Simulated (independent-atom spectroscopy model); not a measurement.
**Ti₂AlN: electron backscattering and penetration**

Material: Ti₂AlN, density 4.335 g/cm³ (from a DFT-relaxed cell). Simulated by single-scattering Monte Carlo in a thick homogeneous target (6000 tracks per energy, so values carry statistical noise): Dirac partial-wave elastic cross sections of free atoms and continuous slowing down by the Joy-Luo formula, without straggling or secondary electrons. Tracks are followed down to 3 % of the beam energy or 100 eV, whichever is larger.

Beam tilt 45° from the normal.

```
beam (keV)  backscatter coefficient  mean exit energy / beam energy  depth holding 99 % of tracks (nm)  median deposition depth (nm)  radius holding 90 % of exits (nm)
         2                     0.33                            0.67                                 45                            13                                 29
        25                     0.33                            0.69                               2900                           850                               1900
        50                     0.33                            0.69                               9400                          2900                               6400
```

Run: 2.3 s of CPU time on 1 thread of Intel(R) Xeon(R) Processor @ 2.60GHz (shared host), peak memory 0.87 GiB.
